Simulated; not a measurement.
Input, command and steps of a relaxation.

```yaml
crystal:
  lattice:
    - [2.8750026255, 2.8750026255, 0.0]
    - [-3.1043911329, 3.1043911329, 0.0]
    - [0.0, 0.0, 6.2087822658]
  atoms:
    - { symbol: "Y", position: [0.5, 0.5, 0.0] }
    - { symbol: "Y", position: [0.0, 0.0, 0.5] }
    - { symbol: Sb, position: [0.0, 0.0, 0.0] }
    - { symbol: Sb, position: [0.5, 0.5, 0.5] }
basis:
  ecutwfc: 420
kpoints:
  mp_grid: { grid: [12, 12, 10] }
hamiltonian:
  xc: pbesol
scf:
  occupations: { method: gaussian, width: 0.1 }
output:
  forces: true
  stress: true
  eigenvalues: true
  write_density: true
  write_potential: true
  elf: true
  volumetric_format: npy
relax:
  adjacent_minimum: "off"
  f_tol: 0.008
  max_steps: 40
  cell: { stress_tol: 0.015, fix: [a, angles] }
```

```bash
dft run input.yaml --threads 1 --pin off --max-ram 2560MiB --backend cpu --events-out ev --progress --plain --runs-dir out
```

Level of theory: DFT PBEsol, scalar-relativistic, plane waves, PAW.

Of 5 frames 4 are shown, positions in Å and forces in eV/Å; the SCF threshold varies from step to step. Steps run on the plane waves of an earlier cell, with a Pulay correction in the pressure. The basis is chosen afresh for the last frame, the zero of the energies, and at times for earlier ones too; energy and pressure can step there, also at an unchanged geometry. Where two frames share a geometry here, they differ by under 2 meV/atom and 0.3 GPa.

```xyz
4
Lattice="2.8750 2.8750 0.0000 -3.1044 3.1044 0.0000 0.0000 0.0000 6.2088" Properties=species:S:1:pos:R:3:forces:R:3 pbc="T T T" step=1 free_energy_over_end_meV_per_atom=6.51 pressure_GPa=2.35
Y    -0.1147    2.9897    0.0000    0.0000    0.0000    0.0000
Y     0.0000    0.0000    3.1044    0.0000    0.0000    0.0000
Sb    0.0000    0.0000    0.0000    0.0000    0.0000    0.0000
Sb   -0.1147    2.9897    3.1044    0.0000    0.0000    0.0000
4
Lattice="2.8750 2.8750 0.0000 -3.2111 3.2111 0.0000 0.0000 0.0000 6.1014" Properties=species:S:1:pos:R:3:forces:R:3 pbc="T T T" step=2 free_energy_over_end_meV_per_atom=2.05 pressure_GPa=0.81
Y    -0.1680    3.0431    0.0000    0.0000    0.0000    0.0000
Y     0.0000    0.0000    3.0507    0.0000    0.0000    0.0000
Sb    0.0000    0.0000    0.0000    0.0000    0.0000    0.0000
Sb   -0.1680    3.0431    3.0507    0.0000    0.0000    0.0000
4
Lattice="2.8750 2.8750 0.0000 -3.1722 3.1722 0.0000 0.0000 0.0000 6.1315" Properties=species:S:1:pos:R:3:forces:R:3 pbc="T T T" step=3 free_energy_over_end_meV_per_atom=0.03 pressure_GPa=1.40
Y    -0.1486    3.0236    0.0000    0.0000    0.0000    0.0000
Y     0.0000    0.0000    3.0658    0.0000    0.0000    0.0000
Sb    0.0000    0.0000    0.0000    0.0000    0.0000    0.0000
Sb   -0.1486    3.0236    3.0658    0.0000    0.0000    0.0000
4
Lattice="2.8750 2.8750 0.0000 -3.1700 3.1700 0.0000 0.0000 0.0000 6.1300" Properties=species:S:1:pos:R:3:forces:R:3 pbc="T T T" step=5 free_energy_over_end_meV_per_atom=0.00 pressure_GPa=1.47
Y    -0.1475    3.0225    0.0000    0.0000    0.0000    0.0000
Y     0.0000    0.0000    3.0650    0.0000    0.0000    0.0000
Sb    0.0000    0.0000    0.0000    0.0000    0.0000    0.0000
Sb   -0.1475    3.0225    3.0650    0.0000    0.0000    0.0000
```

The run took 6.2 min on 1 thread of Arm Neoverse V1, with other jobs on the host, peak memory 0.94 GiB.